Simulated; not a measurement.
**One atom moved along a line in CsCl**

Method: DFT r2SCAN, scalar-relativistic, plane waves, PAW. The runs took a 500 eV cutoff, a Γ-centred 4×4×4 mesh and Gaussian smearing (0.05 eV). No spin polarisation. Energies are free energies at this smearing, counted from the undisturbed cell; pressure is positive in compression.

The starting cell (relaxed at this level; this rock-salt form isn't the usual structure):

```xyz
8
Lattice="7.0139 0.0000 0.0000 0.0000 -7.0139 0.0000 0.0000 0.0000 -7.0139" Properties=species:S:1:pos:R:3 pbc="T T T"
Cs    0.0000    0.0000    0.0000
Cs    3.5069   -3.5069    0.0000
Cs    3.5069    0.0000   -3.5069
Cs    0.0000   -3.5069   -3.5069
Cl    3.5069    0.0000    0.0000
Cl    0.0000   -3.5069    0.0000
Cl    0.0000    0.0000   -3.5069
Cl    3.5069   -3.5069   -3.5069
```

Atom 5 (Cl) is moved by x along the Cartesian unit vector (1.000, 0.000, 0.000); the cell and all other atoms stay fixed.

x (Å), ΔE (meV/cell) and a bar:
```
  -0.2000       24.0 ##############################
  -0.0667        2.6 ###
   0.0000        0.0
   0.0333        0.6 #
   0.1000        5.8 #######
   0.1333       10.4 #############
   0.1667       16.4 #####################
```

By symmetry 0.2000 repeats -0.2000, -0.1333 repeats 0.1333, 0.0667 repeats -0.0667 in energy, with the opposite slope along the path.

Cost: 7 of the runs behind this (r2SCAN single point; inputs of 8 atoms) needed 26 to 50 s of wall time each (median 50 s), on one thread (processor not recorded). The program was a development build.
